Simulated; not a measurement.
The calculation used an electronic-structure code, DFT PBE, scalar-relativistic, plane waves, PAW. All cells share a 420 eV cutoff and Γ-centred k meshes spaced at most about 0.3 Å⁻¹ (about 0.25 or finer for metals, 2π included). No spin polarisation.

These are static total energies at zero pressure.

Question: Order these relaxed structures of Cu3Pt by energy, lowest first, with the energy over the lowest of them.
A.

```cif
data_structure
_symmetry_space_group_name_H-M 'Pm-3n'
_symmetry_Int_Tables_number 223
_cell_length_a 4.7369
_cell_length_b 4.7369
_cell_length_c 4.7369
_cell_angle_alpha 90.000
_cell_angle_beta 90.000
_cell_angle_gamma 90.000
_cell_volume 106.29
loop_
_atom_site_label
_atom_site_type_symbol
_atom_site_symmetry_multiplicity
_atom_site_Wyckoff_symbol
_atom_site_fract_x
_atom_site_fract_y
_atom_site_fract_z
_atom_site_occupancy
Cu1 Cu 6 c 0.00000 0.50000 0.25000 1
Pt1 Pt 2 a 0.00000 0.00000 0.00000 1
```

B.

```cif
data_structure
_symmetry_space_group_name_H-M 'Pm-3m'
_symmetry_Int_Tables_number 221
_cell_length_a 3.7271
_cell_length_b 3.7271
_cell_length_c 3.7271
_cell_angle_alpha 90.000
_cell_angle_beta 90.000
_cell_angle_gamma 90.000
_cell_volume 51.77
loop_
_atom_site_label
_atom_site_type_symbol
_atom_site_symmetry_multiplicity
_atom_site_Wyckoff_symbol
_atom_site_fract_x
_atom_site_fract_y
_atom_site_fract_z
_atom_site_occupancy
Cu1 Cu 3 c 0.00000 0.50000 0.50000 1
Pt1 Pt 1 a 0.00000 0.00000 0.00000 1
```

C.

```cif
data_structure
_symmetry_space_group_name_H-M 'P6_3/mmc'
_symmetry_Int_Tables_number 194
_cell_length_a 5.2791
_cell_length_b 5.2791
_cell_length_c 4.2950
_cell_angle_alpha 90.000
_cell_angle_beta 90.000
_cell_angle_gamma 120.000
_cell_volume 103.66
loop_
_atom_site_label
_atom_site_type_symbol
_atom_site_symmetry_multiplicity
_atom_site_Wyckoff_symbol
_atom_site_fract_x
_atom_site_fract_y
_atom_site_fract_z
_atom_site_occupancy
Cu1 Cu 6 h 0.83583 0.67166 0.25000 1
Pt1 Pt 2 c 0.33333 0.66667 0.25000 1
```

Answer: B (0 meV/atom), C (22 meV/atom), A (110 meV/atom). Forms: B Cu3Au (L1_2) type, Pm-3m; C Ni3Sn (D0_19) type, P6_3/mmc; A A15 type, Pm-3n. Counting all near atoms (those within 1.25 times the shortest distance at each site; a plus sign parts nearer from farther groups): B has Cu 12, Pt 12; C has Cu 12, Pt 12; A has Cu 2+12, Pt 12. Origin: A and C, invented; B, reached from a cell as deposited in COD, among other starts. Shaken at random and relaxed again, B came back.

The k mesh leaves some 4 meV/atom of noise in the energy of each metallic cell. Spin–orbit coupling, which can matter for Pt, is left out. Cells without such a test can be saddle points. Some structure types and database cells were kept out of the candidates from the start, so a known form may be missing.
